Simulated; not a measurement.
The cell is a 6-atom cell of CaC2 (C2/c) from a materials database; cell and atoms were relaxed with r2SCAN. The symmetry is C2/c (No. 15, monoclinic); a = 6.593 Å, b = 4.168 Å, c = 7.330 Å, β = 106.7° in the conventional setting, 16.08 Å³ an atom. Ca has 8 C at 2.56–2.82 Å; C has 1 C at 1.25 Å and 4 Ca at 2.56–2.82 Å.

```cif
data_structure
_symmetry_space_group_name_H-M 'C2/c'
_symmetry_Int_Tables_number 15
_cell_length_a 6.5935
_cell_length_b 4.1679
_cell_length_c 7.3300
_cell_angle_alpha 90.000
_cell_angle_beta 106.734
_cell_angle_gamma 90.000
_cell_volume 192.91
loop_
_atom_site_label
_atom_site_type_symbol
_atom_site_symmetry_multiplicity
_atom_site_Wyckoff_symbol
_atom_site_fract_x
_atom_site_fract_y
_atom_site_fract_z
_atom_site_occupancy
Ca1 Ca 4 e 0.00000 0.82279 0.75000 1
C1 C 8 f 0.78266 0.35979 0.55925 1
```

5 runs of the program on this cell differ in the functional (and in the settings that go with it). Levels are in eV from each run's valence top; v1 is the last filled band, c1 the first empty one.

Run A, mean stress -4.0 GPa (compression positive):
```
point     v4     v3     v2     v1    c1    c2
    Γ  -0.89  -0.84  -0.57  -0.40  3.11  3.93
    C  -1.65  -1.42  -0.49  -0.25  3.29  5.01
   Y₂  -1.24  -1.18  -0.80  -0.68  1.81  5.27
```

Run B, mean stress 0.0 GPa (compression positive):
```
point     v4     v3     v2     v1    c1    c2
    Γ  -0.86  -0.80  -0.56  -0.31  3.64  4.48
    C  -1.56  -1.36  -0.50  -0.25  3.81  5.61
   Y₂  -1.15  -1.09  -0.80  -0.69  2.31  5.83
```

Run C, mean stress +1.4 GPa (compression positive):
```
point     v4     v3     v2     v1    c1    c2
    Γ  -0.87  -0.86  -0.55  -0.38  3.24  4.04
    C  -1.60  -1.39  -0.48  -0.24  3.42  5.12
   Y₂  -1.20  -1.14  -0.78  -0.67  1.96  5.36
```

Run D, mean stress -0.1 GPa (compression positive):
```
point     v4     v3     v2     v1    c1    c2
    Γ  -0.67  -0.61  -0.59  -0.08  4.72  5.62
    C  -1.43  -1.22  -0.54  -0.26  4.85  6.74
   Y₂  -1.00  -0.93  -0.88  -0.75  3.28  6.95
```

Run E, mean stress -0.9 GPa (compression positive):
```
point     v4     v3     v2     v1    c1    c2
    Γ  -0.65  -0.61  -0.56   0.00  5.74  6.68
    C  -1.40  -1.19  -0.55  -0.26  5.86  7.82
   Y₂  -0.95  -0.89  -0.89  -0.78  4.24  8.04
```

Q: Match the runs to LDA, PBE, r2SCAN, HSE06, r2SCAN0.

A: A is LDA, B is r2SCAN, C is PBE, D is HSE06, E is r2SCAN0. In order of the gap: LDA 1.81, PBE 1.96, r2SCAN 2.31, HSE06 3.28, r2SCAN0 4.24 eV.

The values are computed, spin-unpolarised, and not measurements.

The stress of a hybrid is loosely converged in these runs.

The meshes of the hybrids are coarse, so their gaps aren't converged to the digits shown.

Wall-clock times with 6 atoms in the input: LDA single point, 3 s; PBE band structure, 4.1 s; r2SCAN single point, 8.8 s; PBE relaxation, 10 s; r2SCAN relaxation, 30 s; HSE06 single point, 35 s; r2SCAN0 single point, 52 s. They ran on 4 threads of Arm Neoverse V1. Launch command: `dft run input.yaml --threads 4 --pin off --max-ram 5529MiB --backend cpu --events-out ev --progress --plain --runs-dir out`. This isn't a like-for-like benchmark. The hosts were shared with other jobs. The program was a development build.
